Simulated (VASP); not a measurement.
# CaCl2 (P4_2/mnm) in VASP: settings compared, part 2 of 2

VASP 6.6.1.

## 4. Band structure, PBEsol

File INCAR:

```
ALGO = Normal ; EDIFF = 1E-6
ENCUT = 520 ; GGA = PS
ISIF = 2 ; ISMEAR = -1
LASPH = True ; LCHARG = False
LREAL = False ; LWAVE = False
NELM = 100 ; PREC = Accurate
SIGMA = 0.05
```

File KPOINTS:

```
k-points
0
Gamma
  4 4 7
```

File POSCAR:

```
CaCl2
1.0
    6.4052384500      0.0000000000      0.0000000000
    0.0000000000      6.4052384500      0.0000000000
    0.0000000000      0.0000000000      4.1843254500
Ca Cl
2 4
Direct
    0.0000000000      0.0000000000      0.0000000000
    0.5000000000      0.5000000000      0.5000000000
    0.1967961300      0.8032038700      0.5000000000
    0.3032038700      0.3032038700      0.0000000000
    0.8032038700      0.1967961300      0.5000000000
    0.6967961300      0.6967961300      0.0000000000
```

File KPOINTS_OPT:

```
path GXMGZRAZ,XR,MA
10
line-mode
reciprocal
 0.0000000000  0.0000000000  0.0000000000  G
 0.0000000000  0.5000000000  0.0000000000  X

 0.0000000000  0.5000000000  0.0000000000  X
 0.5000000000  0.5000000000  0.0000000000  M

 0.5000000000  0.5000000000  0.0000000000  M
 0.0000000000  0.0000000000  0.0000000000  G

 0.0000000000  0.0000000000  0.0000000000  G
 0.0000000000  0.0000000000  0.5000000000  Z

 0.0000000000  0.0000000000  0.5000000000  Z
 0.0000000000  0.5000000000  0.5000000000  R

 0.0000000000  0.5000000000  0.5000000000  R
 0.5000000000  0.5000000000  0.5000000000  A

 0.5000000000  0.5000000000  0.5000000000  A
 0.0000000000  0.0000000000  0.5000000000  Z

 0.0000000000  0.5000000000  0.0000000000  X
 0.0000000000  0.5000000000  0.5000000000  R

 0.5000000000  0.5000000000  0.0000000000  M
 0.5000000000  0.5000000000  0.5000000000  A
```

Potentials or basis: VASP PAW PBE potentials, release 64 (Ca_sv, Cl).

Started as:

```console
> cat potpaw_PBE.64/Ca_sv/POTCAR potpaw_PBE.64/Cl/POTCAR > POTCAR
> mpirun -np 1 vasp_std > vasp.out
```

Hardware: 1 thread of Intel Xeon Platinum 8375C at 2.90GHz (Ice Lake), shared host.

The run converged. Its results:

* Free energy: -26.5978 eV
* Pressure: -1.0 GPa
* Largest force: 0.048 eV/Å
* Band gap on the k mesh: 5.25 eV, direct
* Band gap along the path: 5.25 eV, direct

Forces in eV/Å, atoms in the order of the input:
```
Ca   0.000  0.000  0.000
Ca   0.000  0.000  0.000
Cl  -0.034  0.034  0.000
Cl   0.034  0.034  0.000
Cl   0.034 -0.034  0.000
Cl  -0.034 -0.034  0.000
```

Stress tensor (GPa, compression positive):
```
-0.90  0.00  0.00
 0.00 -0.90  0.00
 0.00  0.00 -1.17
```

Levels at the corners of the path, in eV from the valence-band top:
| point | band 22 | band 23 | band 24 | band 25 | band 26 | band 27 |
| --- | --- | --- | --- | --- | --- | --- |
| Γ | -0.25 | -0.25 | 0.00 | 5.25 | 5.35 | 5.79 |
| X | -0.83 | -0.32 | -0.32 | 5.67 | 5.67 | 6.50 |
| X | -0.83 | -0.32 | -0.32 | 5.67 | 5.67 | 6.50 |
| M | -0.67 | -0.63 | -0.63 | 5.55 | 5.55 | 6.27 |
| M | -0.67 | -0.63 | -0.63 | 5.55 | 5.55 | 6.27 |
| Γ | -0.25 | -0.25 | 0.00 | 5.25 | 5.35 | 5.79 |
| Γ | -0.25 | -0.25 | 0.00 | 5.25 | 5.35 | 5.79 |
| Z | -0.84 | -0.66 | -0.66 | 6.26 | 6.27 | 6.28 |
| Z | -0.84 | -0.66 | -0.66 | 6.26 | 6.27 | 6.28 |
| R | -0.69 | -0.50 | -0.50 | 5.58 | 5.58 | 6.55 |
| R | -0.69 | -0.50 | -0.50 | 5.58 | 5.58 | 6.55 |
| A | -0.51 | -0.35 | -0.35 | 6.11 | 6.11 | 6.11 |
| A | -0.51 | -0.35 | -0.35 | 6.11 | 6.11 | 6.11 |
| Z | -0.84 | -0.66 | -0.66 | 6.26 | 6.27 | 6.28 |
| X | -0.83 | -0.32 | -0.32 | 5.67 | 5.67 | 6.50 |
| R | -0.69 | -0.50 | -0.50 | 5.58 | 5.58 | 6.55 |
| M | -0.67 | -0.63 | -0.63 | 5.55 | 5.55 | 6.27 |
| A | -0.51 | -0.35 | -0.35 | 6.11 | 6.11 | 6.11 |

Caveat: the PAW data sets were made with another functional, which shifts forces and pressure a little.

## 5. Band structure, RPBE

File INCAR:

```
ALGO     = Normal         # electronic algorithm
EDIFF    = 1E-6           # SCF threshold, eV
ENCUT    = 520            # plane-wave cutoff, eV
GGA      = RP             # functional
ISIF     = 2              # what is computed and relaxed
ISMEAR   = -1             # smearing method
LASPH    = True           # aspherical terms in the spheres
LCHARG   = False          # write CHGCAR
LREAL    = False          # projectors in reciprocal space
LWAVE    = False          # write WAVECAR
NELM     = 100            # most SCF steps
PREC     = Accurate       # precision mode
SIGMA    = 0.05           # smearing width, eV
```

KPOINTS is that of step 4.

POSCAR is that of step 4.

KPOINTS_OPT: that of step 4 with these lines changed.

```diff
@@ -1,3 +1,3 @@
 path GXMGZRAZ,XR,MA
-10
+15
 line-mode
```

Potentials or basis: VASP PAW PBE potentials, release 64 (Ca_sv, Cl).

Started as:

```console
> cat potpaw_PBE.64/Ca_sv/POTCAR potpaw_PBE.64/Cl/POTCAR > POTCAR
> mpirun -np 1 vasp_std > vasp.out
```

OUTCAR:

```text
EDIFF = 1E-6
   ENCUT = 520
   GGA = RP
   ISIF = 2
   ISMEAR = -1
   LASPH = True
   LREAL = False
   NELM = 100
   PREC = Accurate

 ion  position               nearest neighbor table
   1  0.000  0.000  0.000-   4 2.75   6 2.75   5 2.75   3 2.75   3 2.75   5 2.75
   2  0.500  0.500  0.500-   3 2.75   5 2.75   4 2.75   6 2.75   4 2.75   6 2.75
   3  0.197  0.803  0.500-   2 2.75   1 2.75   1 2.75
   4  0.303  0.303  0.000-   1 2.75   2 2.75   2 2.75
   5  0.803  0.197  0.500-   2 2.75   1 2.75   1 2.75
   6  0.697  0.697  0.000-   1 2.75   2 2.75   2 2.75

  LATTYP: Found a simple tetragonal cell.
 ALAT       =     6.4052384500
 C/A-ratio  =     0.6532661481

  Lattice vectors:

 A1 = (   6.4052384500,   0.0000000000,   0.0000000000)
 A2 = (   0.0000000000,   6.4052384500,   0.0000000000)
 A3 = (   0.0000000000,   0.0000000000,   4.1843254500)

Analysis of symmetry for initial positions (statically):
=====================================================================
 Subroutine PRICEL returns:
 Original cell was already a primitive cell.

[... 181 lines left out ...]
 val. band max:       -0.4290460999   @ k =   0.0000   0.0000   0.0000
 cond. band min:       5.1009366955   @ k =   0.0000   0.0000   0.0000
 fundamental gap:      5.5299827955
 Fermi energy:         0.6474470790

 k-point     1 :       0.0000    0.0000    0.0000
  band No.  band energies     occupation
      1     -39.0317      2.00000
      2     -39.0306      2.00000
      3     -20.0347      2.00000
      4     -20.0347      2.00000
      5     -19.9881      2.00000
      6     -19.9881      2.00000
[... 733 lines left out ...]
     27       5.9199      0.00000
     28       5.9199      0.00000

------------------------ aborting loop because EDIFF is reached ----------------------------------------

  FORCE on cell =-STRESS in cart. coord.  units (eV):
  Direction    XX          YY          ZZ          XY          YZ          ZX
  --------------------------------------------------------------------------------------
  -------------------------------------------------------------------------------------
  Total        2.6687799      2.6687799      2.7706208      0.0000000      0.0000000      0.0000000
  in kB       24.9073363     24.9073363     25.8578023      0.0000000      0.0000000      0.0000000
  external PRESSURE =      25.2241583 kB  Pullay stress =       0.0000000 kB

 VOLUME and BASIS-vectors are now :
 -----------------------------------------------------------------------------
  energy-cutoff  :      520.00
  volume of cell :      171.67
      direct lattice vectors                 reciprocal lattice vectors
     6.405238450  0.000000000  0.000000000     0.156122213  0.000000000  0.000000000
     0.000000000  6.405238450  0.000000000     0.000000000  0.156122213  0.000000000
     0.000000000  0.000000000  4.184325450     0.000000000  0.000000000  0.238987147

 POSITION                                       TOTAL-FORCE (eV/Angst)
 -----------------------------------------------------------------------------------
      0.00000      0.00000      0.00000         0.000000      0.000000      0.000000
      3.20262      3.20262      2.09216         0.000000      0.000000      0.000000
      1.26053      5.14471      2.09216         0.015872     -0.015872      0.000000
      1.94209      1.94209      0.00000        -0.015872     -0.015872      0.000000
      5.14471      1.26053      2.09216        -0.015872      0.015872      0.000000
      4.46315      4.46315      0.00000         0.015872      0.015872      0.000000
 -----------------------------------------------------------------------------------
    total drift:                                0.000000     -0.000000     -0.000000

  FREE ENERGIE OF THE ION-ELECTRON SYSTEM (eV)
  ---------------------------------------------------
  free  energy   TOTEN  =       -24.3430377383 eV

  energy  without entropy=      -24.3430377383  energy(sigma->0) =      -24.34303774
```

OSZICAR:

```text
N       E                     dE             d eps       ncg     rms          rms(c)
DAV:   1     0.453202051235E+03    0.45320E+03   -0.22487E+04  1352   0.155E+03
DAV:   2     0.121261534028E+02   -0.44108E+03   -0.43323E+03  1808   0.375E+02
DAV:   3    -0.232783104365E+02   -0.35404E+02   -0.35316E+02  1960   0.102E+02
DAV:   4    -0.246093272058E+02   -0.13310E+01   -0.13300E+01  2176   0.197E+01
DAV:   5    -0.246630472125E+02   -0.53720E-01   -0.53714E-01  2152   0.273E+00    0.712E+00
DAV:   6    -0.242177328804E+02    0.44531E+00   -0.14083E+00  1544   0.492E+00    0.512E+00
DAV:   7    -0.242850877357E+02   -0.67355E-01   -0.54624E-01  1840   0.363E+00    0.231E+00
DAV:   8    -0.243346154506E+02   -0.49528E-01   -0.90801E-02  1552   0.185E+00    0.223E-01
DAV:   9    -0.243394521692E+02   -0.48367E-02   -0.62776E-03  1808   0.464E-01    0.133E-01
DAV:  10    -0.243427559881E+02   -0.33038E-02   -0.41321E-03  1680   0.412E-01    0.311E-02
[... 55 further cycles ...]
DAV:   1     0.948272708703E+04   -0.17816E+05      840
DAV:   2     0.292261047852E+04   -0.65601E+04     1140
DAV:   3     0.240759087775E+04   -0.51502E+03     1228
DAV:   4     0.238666957520E+04   -0.20921E+02     1368
DAV:   5     0.238578091303E+04   -0.88866E+00     1400
DAV:   6     0.238577133909E+04   -0.95739E-02     1224
DAV:   7     0.238577088052E+04   -0.45857E-03     1200
DAV:   8     0.238577084935E+04   -0.31168E-04     1232
DAV:   9     0.238577084750E+04   -0.18500E-05      680
DAV:  10     0.238577084737E+04   -0.12903E-06      600
```

stdout:

```text
POSCAR found type information on POSCAR CaCl
 POSCAR found :  2 types and       6 ions
 scaLAPACK will be used
 -----------------------------------------------------------------------------
|                                                                             |
|                                                                             |
|     You enforced a specific xc type in the INCAR file but a different       |
|     I HOPE YOU KNOW WHAT YOU ARE DOING!                                     |
|                                                                             |
 -----------------------------------------------------------------------------

 LDA part: xc-table for (Slater+PW92), standard interpolation
 POSCAR, INCAR and KPOINTS ok, starting setup
 FFT: planning ... GRIDC
 FFT: planning ... GRID_SOFT
 FFT: planning ... GRID
 WAVECAR not read
 entering main loop
 Start KPOINTS_OPT (optional k-point list driver)
k-point batch [1-24\135]
k-point batch [25-48\135]
k-point batch [49-72\135]
k-point batch [73-96\135]
k-point batch [97-120\135]
k-point batch [121-135\135]
```

Results:

* Free energy: -24.3430 eV
* Pressure: 2.5 GPa
* Largest force: 0.022 eV/Å
* Band gap on the k mesh: 5.53 eV, direct
* Band gap along the path: 5.53 eV, direct

Forces on the atoms (eV/Å):
```
Ca   0.000  0.000  0.000
Ca   0.000  0.000  0.000
Cl   0.016 -0.016  0.000
Cl  -0.016 -0.016  0.000
Cl  -0.016  0.016  0.000
Cl   0.016  0.016  0.000
```

Levels at the corners of the path, in eV from the valence-band top:
```csv
point,band 22,band 23,band 24,band 25,band 26,band 27
Γ,-0.25,-0.25,0.00,5.53,5.79,6.10
X,-0.81,-0.30,-0.30,5.93,5.93,6.69
X,-0.81,-0.30,-0.30,5.93,5.93,6.69
M,-0.63,-0.60,-0.60,5.77,5.77,6.45
M,-0.63,-0.60,-0.60,5.77,5.77,6.45
Γ,-0.25,-0.25,0.00,5.53,5.79,6.10
Γ,-0.25,-0.25,0.00,5.53,5.79,6.10
Z,-0.79,-0.63,-0.63,6.46,6.46,6.49
Z,-0.79,-0.63,-0.63,6.46,6.46,6.49
R,-0.65,-0.48,-0.48,5.83,5.83,6.74
R,-0.65,-0.48,-0.48,5.83,5.83,6.74
A,-0.48,-0.34,-0.34,6.32,6.32,6.34
A,-0.48,-0.34,-0.34,6.32,6.32,6.34
Z,-0.79,-0.63,-0.63,6.46,6.47,6.49
X,-0.81,-0.30,-0.30,5.93,5.93,6.69
R,-0.65,-0.48,-0.48,5.83,5.83,6.74
M,-0.63,-0.60,-0.60,5.77,5.77,6.45
A,-0.48,-0.34,-0.34,6.32,6.32,6.34
```

Caveat: the PAW data sets were made with another functional, which shifts forces and pressure a little.

## 6. Summary

```tsv
level	potentials or basis	further INCAR settings	gap on the mesh (eV)	pressure (GPa)	largest force (eV/Å)
PBE	VASP PAW PBE potentials, release 64 (Ca_sv, Cl)	ALGO = Normal; EDIFF = 1e-06	5.36	-	-
LDA	VASP PAW LDA potentials, release 64 (Ca_sv, Cl)	ALGO = Normal; EDIFF = 1e-07	5.06	-2.8	0.08
PBEsol	VASP PAW PBE potentials, release 64 (Ca_sv, Cl)	ALGO = Normal; EDIFF = 1e-06	5.25	-1.0	0.05
RPBE	VASP PAW PBE potentials, release 64 (Ca_sv, Cl)	ALGO = Normal; EDIFF = 1e-06	5.53	2.5	0.02
```

Alike in all rows: task band structure; no spin polarisation; cell as given; k mesh 4 × 4 × 7; cutoff (eV) 520; smearing fermi-dirac 0.05 eV.

Caveats: the PAW data sets were made with another functional, which shifts forces and pressure a little (some runs).

Total energies depend on the potentials used, so only differences within one code and one set of settings carry meaning.
